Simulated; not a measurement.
ZrC: the effect of functional

Crystal: ZrC.

```
Zr C
1.0
     0.00000    2.31672    2.31672
     2.31672    0.00000    2.31672
     2.31672    2.31672    0.00000
Zr C
1 1
Direct
  0.50000 0.50000 0.50000
  0.00000 0.00000 0.00000
```

The cell isn't the ideal one: volume scaled by 0.94.

Alike in all runs:

```yaml
Program: an electronic-structure code
Task: single point
Potentials_or_basis: all-electron LAPW, scalar-relativistic
Basis_error_allowed: 0.001 eV/atom
k_mesh: 10 × 10 × 10
Occupations: fermi-dirac, width 0.05 eV
Spin: no spin polarisation
```

```tsv
functional	cutoff	pressure (GPa)
LDA	263 eV (chosen from the basis error)	1.4
PBEsol	264 eV (chosen from the basis error)	?
r2SCAN	264 eV (chosen from the basis error)	12.8
```

What does the run with functional PBEsol give?

Pressure 5.7 GPa.

Wall times with 2 atoms in the input: LDA single point, 9.8 s; PBEsol single point, 13 s; r2SCAN single point, 15 s. They ran on one thread of AMD EPYC 7R43 (Zen 3). Each time covers all that its run computed. The hosts were shared, and the program was a development build.
